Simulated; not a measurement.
Crystal: Ga2O3.

```xyz
10
Lattice="2.5879 1.4655 4.3652 -2.3592 1.5419 4.2134 0.1805 -3.3804 4.4091" Properties=species:S:1:pos:R:3 pbc="T T T"
Ga    0.0309   -0.1426    4.5307
Ga    0.0656   -0.0339    1.8673
Ga    0.2201   -0.1871    8.3629
Ga    0.3181   -0.3293   11.0919
O    -0.7770    1.4584    7.5681
O    -0.4914   -1.9835    7.6013
O     1.9957   -0.0728    7.6518
O     1.2031   -1.8266    5.4588
O     0.9167    1.4940    5.4508
O    -1.4356   -0.2417    5.3545
```

Base run:

```yaml
Program: an electronic-structure code
Functional: LDA
Potentials_or_basis: built-in PAW
Cutoff: "420 eV (not typed: the program's choice for these potentials)"
k_mesh: 7 × 7 × 6
Occupations: fermi-dirac, width 0.05 eV
Spin: spin-orbit coupling, no magnetisation
```

Its results: band gap on the k mesh 1.37 eV, indirect (least direct gap 1.43 eV); pressure -13.5 GPa; largest force 4.527 eV/Å.

Task: The run is repeated on the same cell with these changes: functional from LDA to PBEsol. What comes out?

Result: Band gap on the k mesh 1.38 eV, indirect (least direct gap 1.44 eV); pressure -7.4 GPa; largest force 4.793 eV/Å.

PBEsol binds less tightly than LDA, so the same cell stands under more pressure.

Caveats: the PAW data sets come from PBE, with cores solved anew for the run's functional, which leaves a small shift of forces and pressure; forces of over 1 eV/Å show positions far from the minimum, so gaps and moduli don't describe the material at rest.

Wall-clock times with 10 atoms in the input: PBEsol band structure with spin-orbit coupling, 2.5 min; LDA band structure with spin-orbit coupling, 2.8 min. They ran on 4 threads of Intel Xeon Platinum 8375C (Ice Lake). Launch command: `dft run input.yaml --threads 4 --pin off --max-ram 11264MiB --backend cpu --events-out ev --progress --plain --runs-dir out`. This isn't a like-for-like benchmark. The hosts were shared, and the program was a development build.
